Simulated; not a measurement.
Cr:

```xyz
2
Lattice="2.7140 0.0000 0.0000 -1.3570 2.3504 0.0000 0.0000 0.0000 4.4100" Properties=species:S:1:pos:R:3 pbc="T T T"
Cr    1.3570    0.7835    3.3075
Cr    0.0000    1.5669    1.1025
```

This isn't the form of Cr at room conditions, which is bcc.

Base run:

```yaml
Program: an electronic-structure code
Functional: PBEsol
Potentials_or_basis: all-electron LAPW, scalar-relativistic
Cutoff: 255 eV (chosen from the basis error)
Basis_error_allowed: 0.001 eV/atom
k_mesh: 11 × 11 × 6
Occupations: fermi-dirac, width 0.05 eV
Spin: collinear spin, ferromagnetic start
Starting_moments: "[3.0, 3.0] μB"
```

Its results: band gap on the k mesh none (metal or under the smearing width); pressure -32.1 GPa; net moment 1.65 μB per cell; site moments Cr +0.79 μB.

The run is repeated on the same cell with these changes: hubbard terms from none to Cr d U = 2 eV. What comes out?

Band gap on the k mesh none (metal or under the smearing width); pressure 18.5 GPa; net moment 0.00 μB per cell; site moments Cr -3.64, +3.64 μB.

Caveats: the pressure on the cell as given is tens of GPa (some runs); the magnetic state may not be the lowest (some runs); U is the effective U less J, on atomic orbitals that reach past the spheres (some runs); the U is typed as a test and isn't derived for this compound (some runs); the starting moments weren't kept (some runs).

Time and hardware: of two timed runs behind this (inputs of 2 atoms), the shorter needed 37 s of wall time and the longer 5.9 min, on 2 threads of Arm Neoverse V1. Launch command: `dft run input.yaml --threads 2 --pin off --max-ram 6144MiB --backend cpu --events-out ev --progress --plain --runs-dir out`. The hosts were shared, so the times are rough. The program was a development build.
